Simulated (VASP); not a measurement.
Runs of VASP 6.6.1 on ScGa3. Symmetry: Pm-3m, No. 221, cubic system. The conventional cell has a = 4.095 Å, b = 4.095 Å, c = 4.095 Å, α = 90.00°, β = 90.00°, γ = 90.00°. Around Ga (site symmetry 4/mmm) lie 8 Ga at 2.90 Å and 4 Sc at 2.90 Å. Around Sc (site symmetry m-3m) lie 12 Ga at 2.90 Å. 

| level | gap on the mesh (eV) | pressure (GPa) | relaxed volume (Å³/atom) |
| --- | --- | --- | --- |
| RPBE+D3 | none | 0.0 | 17.18 |
| revPBE+D3 | none | 0.1 | 16.65 |
| revPBE+D3(BJ) | none | 0.0 | 16.32 |
| RPBE+D3(BJ) | none | 0.0 | 13.81 |
| RPBE+D4 | none | 0.0 | (b) |
| PBEsol+D4 | none | 0.0 | (a) |
| PBEsol+rVV10 | none | 0.0 | 16.45 |
| revPBE+D4 | none | 0.0 | 16.38 |

Alike in all rows: task relaxation of cell and atoms; potentials or basis VASP PAW PBE potentials, release 64 (Ga_d, Sc_sv); no spin polarisation; cell relaxed; k mesh 7 × 7 × 7; cutoff (eV) 600; smearing fermi-dirac 0.05 eV.

**Question.** Fill in the values left out.

**Answer.** (a) 16.05; (b) 16.31.

Caveats: the PAW data sets were made with another functional, which shifts forces and pressure a little; pairwise dispersion overbinds metals, which lowers pressure and volume; the volume moved by over 15 % at a fixed basis, so the end points are rough (some runs); the volume moved by -20 % from the deposited cell, more than functionals usually miss (some runs).

A k mesh can miss the band edges, and the runs leave out spin-orbit coupling on Ga.

A gap of «none» marks a metal or a gap under the smearing width.

Runs at the PBE level aren't shown here.

Run times: 8 timed runs behind this (inputs of 4 atoms) took 47 s to 2.5 min of wall time each (median 75 s), on one MPI rank of AMD EPYC 9R45 (Zen 5). For example: RPBE+D3 cell relaxation, 47 s; revPBE+D3 cell relaxation, 50 s; revPBE+D4 cell relaxation, 71 s; revPBE+D3(BJ) cell relaxation, 76 s; PBEsol+D4 cell relaxation, 77 s; RPBE+D3(BJ) cell relaxation, 2.5 min. The times give a sense of scale, and aren't a controlled comparison. The hosts were shared with other jobs, which can slow a run.
